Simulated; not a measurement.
# RuN (F-43m): convergence with wavefunction cutoff

Aim: find how far wavefunction cutoff must go before the results for RuN settle, at PBE. This setting moves, with any that are tied to it; all else stays.

Program: an electronic-structure code. These are calculated values, not measurements. Logs are shortened: lines on timing, memory, paths and dates and some standing lists are left out, and cuts for length are marked.

**1. Starting point**

It takes space group F-43m (No. 216, cubic). Conventional cell: a = 4.564 Å, b = 4.564 Å, c = 4.564 Å, α = 90.00°, β = 90.00°, γ = 90.00°. Around Ru (site symmetry -43m) lie 4 N at 1.98 Å. N (site symmetry -43m) has 4 Ru at 1.98 Å as nearest neighbours.

The cell comes from a database or a generator and needn't be the stable form of this composition.

**2. With wavefunction cutoff 200 eV**

Input file input.yaml:

```yaml
crystal:
  lattice:
    - [0.0, 2.282137, 2.282137]
    - [2.282137, 0.0, 2.282137]
    - [2.282137, 2.282137, 0.0]
  atoms:
    - { symbol: Ru, position: [0.0, 0.0, 0.0] }
    - { symbol: "N", position: [0.25, 0.25, 0.25] }
hamiltonian:
  xc: pbe
  pseudopotentials: { kind: paw_fr }
magnetization:
  noncollinear: true
  spin_orbit: true
kpoints:
  mp_grid: { grid: [8, 8, 8] }
scf:
  occupations: { method: gaussian, width: 0.05 }
output:
  forces: true
  stress: true
  eigenvalues: true
basis:
  ecutwfc: "200 eV"
```

Potentials or basis: built-in PAW.

Launch:

```
> dft run input.yaml --threads 2 --pin off --max-ram 5632MiB --backend cpu --events-out ev --progress --plain --runs-dir out
```

Run time: 2.2 s. Hardware: 2 threads of Intel Xeon at 2.50GHz (Skylake/Cascade Lake), shared host; peak memory 0.33 GiB.

Results:

* Free energy: -6252.5308 eV
* Pressure: 21.2 GPa
* Band gap on the k mesh: none (metal or under the smearing width)

**3. With wavefunction cutoff 250 eV**

input.yaml, as its differences from that of step 2:

```diff
@@ -23,2 +23,2 @@
 basis:
-  ecutwfc: "200 eV"
+  ecutwfc: "250 eV"
```

Potentials or basis: built-in PAW.

Launch:

```
> dft run input.yaml --threads 2 --pin off --max-ram 5632MiB --backend cpu --events-out ev --progress --plain --runs-dir out
```

Run time: 2.5 s. Hardware: 2 threads of Intel Xeon at 2.50GHz (Skylake/Cascade Lake), shared host; peak memory 0.34 GiB.

What came out:

```yaml
Free_energy: -6261.4147 eV
Pressure: -11.4 GPa
Band_gap_on_the_k_mesh: none (metal or under the smearing width)
```

**4. With wavefunction cutoff 300 eV**

input.yaml, as its differences from that of step 3:

```diff
@@ -23,2 +23,2 @@
 basis:
-  ecutwfc: "250 eV"
+  ecutwfc: "300 eV"
```

Launch:

```
> dft run input.yaml --threads 2 --pin off --max-ram 5632MiB --backend cpu --events-out ev --progress --plain --runs-dir out
```

Wall time 2.8 s (2 threads of Intel Xeon at 2.50GHz (Skylake/Cascade Lake), shared host); peak memory 0.35 GiB.

Results:

| Item | Value |
| --- | --- |
| Free energy | -6263.2804 eV |
| Pressure | -4.1 GPa |
| Band gap on the k mesh | none (metal or under the smearing width) |

**5. With wavefunction cutoff 350 eV**

input.yaml, as its differences from that of step 4:

```diff
@@ -23,2 +23,2 @@
 basis:
-  ecutwfc: "300 eV"
+  ecutwfc: "350 eV"
```

Launch:

```
> dft run input.yaml --threads 2 --pin off --max-ram 5632MiB --backend cpu --events-out ev --progress --plain --runs-dir out
```

Run time: 3.5 s. Hardware: 2 threads of Intel Xeon at 2.50GHz (Skylake/Cascade Lake), shared host; peak memory 0.36 GiB.

Results:

* Free energy: -6263.6672 eV
* Pressure: -2.9 GPa
* Band gap on the k mesh: none (metal or under the smearing width)

**6. With wavefunction cutoff 400 eV**

input.yaml, as its differences from that of step 5:

```diff
@@ -23,2 +23,2 @@
 basis:
-  ecutwfc: "350 eV"
+  ecutwfc: "400 eV"
```

Potentials or basis: built-in PAW.

Launch:

```
> dft run input.yaml --threads 2 --pin off --max-ram 5632MiB --backend cpu --events-out ev --progress --plain --runs-dir out
```

Run time: 3.9 s. Hardware: 2 threads of Intel Xeon at 2.50GHz (Skylake/Cascade Lake), shared host; peak memory 0.38 GiB.

The run converged. Its results:

* Free energy: -6263.7293 eV
* Pressure: -3.0 GPa
* Band gap on the k mesh: none (metal or under the smearing width)

**7. With wavefunction cutoff 450 eV**

input.yaml, as its differences from that of step 6:

```diff
@@ -23,2 +23,2 @@
 basis:
-  ecutwfc: "400 eV"
+  ecutwfc: "450 eV"
```

Launch:

```
> dft run input.yaml --threads 2 --pin off --max-ram 5632MiB --backend cpu --events-out ev --progress --plain --runs-dir out
```

It took 4.3 s on 2 threads of Intel Xeon at 2.50GHz (Skylake/Cascade Lake), shared host; peak memory 0.39 GiB.

It converged, with:

| Item | Value |
| --- | --- |
| Free energy | -6263.7405 eV |
| Pressure | -2.9 GPa |
| Band gap on the k mesh | none (metal or under the smearing width) |

**8. With wavefunction cutoff 500 eV**

input.yaml, as its differences from that of step 7:

```diff
@@ -23,2 +23,2 @@
 basis:
-  ecutwfc: "450 eV"
+  ecutwfc: "500 eV"
```

Launch:

```
> dft run input.yaml --threads 2 --pin off --max-ram 5632MiB --backend cpu --events-out ev --progress --plain --runs-dir out
```

It took 4.7 s on 2 threads of Intel Xeon at 2.50GHz (Skylake/Cascade Lake), shared host; peak memory 0.4 GiB.

The run converged. Its results:

```
Free energy            : -6263.7430 eV
Pressure               : -2.9 GPa
Band gap on the k mesh : none (metal or under the smearing width)
```

**9. With wavefunction cutoff 600 eV**

input.yaml, as its differences from that of step 8:

```diff
@@ -23,2 +23,2 @@
 basis:
-  ecutwfc: "500 eV"
+  ecutwfc: "600 eV"
```

Potentials or basis: built-in PAW.

Launch:

```
> dft run input.yaml --threads 2 --pin off --max-ram 5632MiB --backend cpu --events-out ev --progress --plain --runs-dir out
```

Wall time 5.8 s (2 threads of Intel Xeon at 2.50GHz (Skylake/Cascade Lake), shared host); peak memory 0.43 GiB.

The run converged. Its results:

```
Free energy            : -6263.7440 eV
Pressure               : -2.9 GPa
Band gap on the k mesh : none (metal or under the smearing width)
```

**10. With wavefunction cutoff 800 eV**

input.yaml, as its differences from that of step 9:

```diff
@@ -23,2 +23,2 @@
 basis:
-  ecutwfc: "600 eV"
+  ecutwfc: "800 eV"
```

Potentials or basis: built-in PAW.

Launch:

```
> dft run input.yaml --threads 2 --pin off --max-ram 5632MiB --backend cpu --events-out ev --progress --plain --runs-dir out
```

What it wrote:

```text
Warning: RAYON_NUM_THREADS=2 ignored (pool sized by the plan → 2); use --threads N
Engine: dft, x86_64-unknown-linux-gnu
Pseudopotentials: kind: paw_fr
Pseudopotential: Ru, paw_fr, valence charge 16, recommended cutoff 420 eV (normal), Ru.paw#standard-fr
Pseudopotential: N, paw_fr, valence charge 5, recommended cutoff 420 eV (normal), N.paw#standard-fr
Functional definition: PBE
  parameter kappa = 0.804
  parameter beta = 0.06672455060314922
  exchange = pbe_x(kappa = kappa, mu = beta*pi^2/3)
  correlation = pbe_c(beta = beta)
non-collinear run that drives no moment, with spin-orbit: no starting moment large enough to seed its density (crystal.atoms[].spin), no starting occupations that ask for one, no magnetisation constraint and no magnetic field, so the semilocal B_xc is pinned to zero
Crystal: 2 atoms, lattice volume = 23.771 Å³
Basis set: ecut = 800 eV, 1243 PW (Γ), exchange–correlation on 60×60×60 points (8 copies of the dense FFT grid, shifted against one another)
Bands: 30, of which v1, the nominal top of the filled ones, is band 21 counted from 1 (20 counted from 0)
Symmetry: 24 space group operations + 24 with time reversal
Magnetic group: BNS 216.75 (UNI 1577), of the structure as read, at distance tolerance 2.9e-5 Å
k-points: 29 of 512 (time reversal used)
Projection manifold: j_resolved (fully-relativistic pseudo-atomic orbitals)
Non-local potential: Ru, projectors of the file, l = 0: 3, l = 1: 4, l = 2: 4, l = 3: 2
Non-local potential: N, projectors of the file, l = 0: 2, l = 1: 4, l = 2: 2
[... 14 lines left out ...]
SCF 1 converged in 7 iterations: F = -6263.744697 eV  dr2 = 9.72e-8
SCF converged after 7 iterations
Magnetization: |M| = 0.0000 μB,  M = (+0.0000, +0.0000, +0.0000) μB
Absolute magnetization: 0.0000 μB (∫|m|)
  site 0: m = (+0.0000, +0.0000, +0.0000) μB, |m| = 0.0000 μB  (R = 0.82 Å)
  site 1: m = (+0.0000, +0.0000, +0.0000) μB, |m| = 0.0000 μB  (R = 0.82 Å)
Free energy (F): -6263.744697 eV
Harris-Foulkes:  -6263.744697 eV  (|F-HF|=4.44e-8)
Internal energy: -6263.741709 eV  (E = F + TS)
E sigma→0 (E₀):  -6263.743203 eV
Entropy (-TS):   -0.002988 eV (-1.494 meV/atom)
Fermi energy:    16.194047 eV
--- Per-component energies (eV) ---
  E_band       = -142.271385
  E_kinetic    = 642.426373
  E_local      = -1826.562295  (includes V_loc(G=0)·N_el)
  E_nonlocal   = 390.695627
  E_hartree    = 602.750913
  E_xc         = -248.740400
  E_vxc        = -313.093074  (∫ρ·V_xc dr)
  E_paw        = -3589.636307  (= ΣΔE_a)
  E_vpaw       = -241.244544  (= ΣTr[D̂ρ^β])
  E_aug_tail   = 0.000051  (compensation charges beyond the density's cutoff)
  E_ewald      = -2234.675672
  E_smearing   = -0.002988  (= −TS)
  E_closure    = 0.000000  (closes the sum)
  Σ components = -6263.744697   (vs F -6263.744697, Δ=0.00e0)
--- Forces (eV/Å), atoms counted from 1 ---
  atom   1  Ru     0.00000000     0.00000000     0.00000000
  atom   2  N      0.00000000     0.00000000     0.00000000
  max |Σ_I F_I| component: 2.13e-16 eV/Å
--- Stress (GPa, compression-positive) ---
       -2.944468      -0.000000       0.000000
       -0.000000      -2.944468      -0.000000
        0.000000      -0.000000      -2.944468
  P = ⅓ Tr σ = -2.9445 GPa (-29.445 kbar)
--- Band table (eV; the first three rows and the last of 29) ---
  k-point 0: bands = ["-56.9832", "-56.9832", "-29.2903", "-29.2903", "-25.8933", "-25.8933", "-25.8933", "-25.8933", "-0.5190", "-0.5190", "9.2441", "9.2441", "9.2441", "9.2441", "9.3032", "9.3032", "14.5614", "14.5614", "14.5614", "14.5614", "17.4648", "17.4648", "20.4928", "20.4928", "20.4928", "20.4928", "20.6111", "20.6111", "30.5847", "30.5847"]
  k-point 1: bands = ["-56.9805", "-56.9805", "-29.3010", "-29.3010", "-25.9179", "-25.9179", "-25.8983", "-25.8983", "-0.3691", "-0.3691", "9.1473", "9.1473", "9.3516", "9.3731", "9.4089", "9.4089", "14.4539", "14.4781", "14.4781", "14.5317", "18.0695", "18.0695", "20.0912", "20.0912", "20.3773", "20.4668", "20.5095", "20.5095", "28.9478", "28.9478"]
  k-point 2: bands = ["-56.9740", "-56.9740", "-29.3271", "-29.3271", "-25.9765", "-25.9765", "-25.9103", "-25.9103", "-0.0229", "-0.0229", "9.1209", "9.1209", "9.6021", "9.6369", "9.6763", "9.6763", "14.4325", "14.4395", "14.4395", "14.5560", "17.9928", "17.9928", "19.9531", "20.0871", "20.0924", "20.0924", "20.4924", "20.4924", "26.3859", "26.3859"]
  k-point 28: bands = ["-56.9588", "-56.9588", "-29.3970", "-29.3764", "-26.0727", "-26.0261", "-26.0098", "-25.9945", "0.6564", "0.7439", "9.3137", "9.3635", "10.6916", "10.7006", "11.4558", "11.4574", "13.4306", "13.5352", "14.3059", "14.5347", "15.8312", "15.8603", "17.0202", "17.1035", "18.5079", "18.7501", "26.1322", "26.1362", "27.5236", "27.6035"]
```

Run time: 7.9 s. Hardware: 2 threads of Intel Xeon at 2.50GHz (Skylake/Cascade Lake), shared host; peak memory 0.49 GiB.

Results:

```
Free energy            : -6263.7447 eV
Pressure               : -2.9 GPa
Band gap on the k mesh : none (metal or under the smearing width)
```

**11. Result**

| wavefunction cutoff | energy less the tightest run, at zero smearing (meV/atom) | pressure (GPa) | SCF cycles | CPU time (s) | peak memory (GiB) |
| --- | --- | --- | --- | --- | --- |
| 200 eV | 5607.15 | 21.24 | 8 | 3.8 | 0.33 |
| 250 eV | 1164.98 | -11.41 | 8 | 4.3 | 0.34 |
| 300 eV | 232.15 | -4.06 | 8 | 4.8 | 0.35 |
| 350 eV | 38.73 | -2.86 | 7 | 6.2 | 0.36 |
| 400 eV | 7.68 | -2.95 | 7 | 7.1 | 0.38 |
| 450 eV | 2.12 | -2.94 | 7 | 7.8 | 0.39 |
| 500 eV | 0.85 | -2.94 | 7 | 8.3 | 0.4 |
| 600 eV | 0.34 | -2.94 | 7 | 11 | 0.43 |
| 800 eV | 0.00 | -2.94 | 7 | 15 | 0.49 |

Against the tightest run, the energy stays within 1 meV/atom from 500 eV on; the pressure stays within 0.1 GPa from 350 eV on. The tightest run that finished is the yardstick and may itself not be fully converged.
